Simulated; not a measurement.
# TlCrS2 (R3m) under compression and expansion

```
CELL_PARAMETERS angstrom
1.76900 1.02133 7.30667
-1.76900 1.02133 7.30667
0.00000 -2.04267 7.30667
ATOMIC_POSITIONS crystal
Cr 0.00000 0.00000 0.00000
Tl 0.16670 0.16670 0.16670
S 0.39000 0.39000 0.39000
S 0.61000 0.61000 0.61000
```

The reference geometry is a structure as deposited in COD; nothing is relaxed.

Common settings: PBE, 11×11×11 k mesh, Fermi–Dirac smearing of 0.05 eV. PAW means the program on its default frozen-core files; LAPW is all-electron LAPW. Site moments are integrated in spheres about the atoms, whose radii differ between the methods. Start moments of the first PAW run (μB): Cr1 3.

The cell shown is scaled evenly to other volumes, and every spin-polarised run starts from the same moments.

Problem. Over V/V₀ from 0.72 to 1.18, do the moments collapse, and if so where?

Solution. The moments survive down to the smallest volume, V/V₀ = 0.72 at 55 GPa, where the largest is 1.77 μB.
```
V/V₀  Å³/atom  M PAW (μB/cell)  M LAPW (μB/cell)  largest site moment, PAW (μB)  P PAW (GPa)  P LAPW (GPa)  F − F(unpolarised), PAW (meV/atom)
0.72    14.26             2.20              2.21                           1.77         55.0          55.1                                 -40
 0.8    15.84             2.59                 –                           2.16         32.5             –                                -106
0.85    16.83             2.73                 –                           2.31         22.5             –                                -149
 0.9    17.82             2.87              2.87                           2.45         14.9          15.0                                -191
0.95    18.81             2.94                 –                           2.55          8.9             –                                -231
   1    19.80             2.98              2.98                           2.64          4.2           4.2                                -269
1.05    20.79             3.00              3.00                           2.71          0.4           0.4                                -303
 1.1    21.78             3.00                 –                           2.78         -2.5             –                                -333
1.18    23.37             3.00                 –                           2.87         -5.8             –                                -376
```

Problem. Fit a third-order Birch–Murnaghan equation to the PAW pressures of the magnetic runs between 0.85 and 1.11 V₀. What are the zero-pressure volume and bulk modulus, and what do the unpolarised runs give?

Solution. V = 20.93 Å³/atom (1.057 V₀), B = 68 GPa, B′ = 3.8, with a worst miss of 0.05 GPa. The unpolarised pressures, 15.6, 8.2, 2.6, -1.6, -4.8, -7.2 GPa at V/V₀ = 0.85, 0.9, 0.95, 1, 1.05, 1.1, give 19.39 Å³/atom and 80 GPa, so the moments change the volume by +7.9 %. Cell shape and inner coordinates are held, so these aren't the relaxed crystal's values unless symmetry fixes them.

 The runs typed with the search for lower states off end where their start leads. Spin–orbit coupling is left out although heavy atoms are present. None of this fixes the real material's magnetic order: only patterns that fit the cell were computed, without spin fluctuations and on one mesh and smearing, with a functional that can overstate moments.

Time and hardware: 22 timed runs behind this (inputs of 4 atoms) took 8.6 s to 7.8 min of wall time each (median 39 s), on 2 threads of Arm Neoverse V1. Launch command: `dft run input.yaml --threads 2 --pin off --max-ram 6144MiB --backend cpu --events-out ev --progress --plain --runs-dir out`. The hosts were shared, so the times are rough. The program was a development build.
